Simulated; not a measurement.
# Structures of CdAg: which is lowest?

Plane-wave DFT with scalar-relativistic PAW potentials, cutoff 420 eV, Γ-centred meshes chosen by cell and gap, Gaussian smearing with energies taken to zero width. Every cell was relaxed (cell and atoms) in a run of its own, within the symmetry of its start. Functional: PBEsol.

Relaxed structures (starts from databases or built by putting these elements on another compound's sites):
A. P4/mmm, 2 atoms in the computed cell, a = 3.075 Å, c = 3.826 Å; sites (symmetry × multiplicity) Cd 4/mmm × 1, Ag 4/mmm × 1; start: database
B. Pm-3m, 2 atoms in the computed cell, a = 3.310 Å; sites (symmetry × multiplicity) Cd m-3m × 1, Ag m-3m × 1; start: database

Question: Rank them by energy. Could pressure change the order?

Answer:
```csv
structure,group,E − E(lowest) (meV/atom),V (Å³/atom),gap on mesh (eV)
A,P4/mmm,0.0,18.09,0.00
B,Pm-3m,2.2,18.13,0.00
```

A and B are level within the 5 meV/atom that separate runs leave open. The two lowest differ in volume by under 3 %, too little for a first-order estimate of what pressure does to that pair (other pairs aren't weighed here). Other structures may lie lower than all of these, and vibrations aren't counted.

Run times: of two timed runs behind this (PBEsol cell relaxation; inputs of 2 atoms), the shorter took 16 s of wall time and the longer 4.6 min, on one thread of Arm Neoverse V2 (where recorded). Some hosts were shared, and the program was a development build.
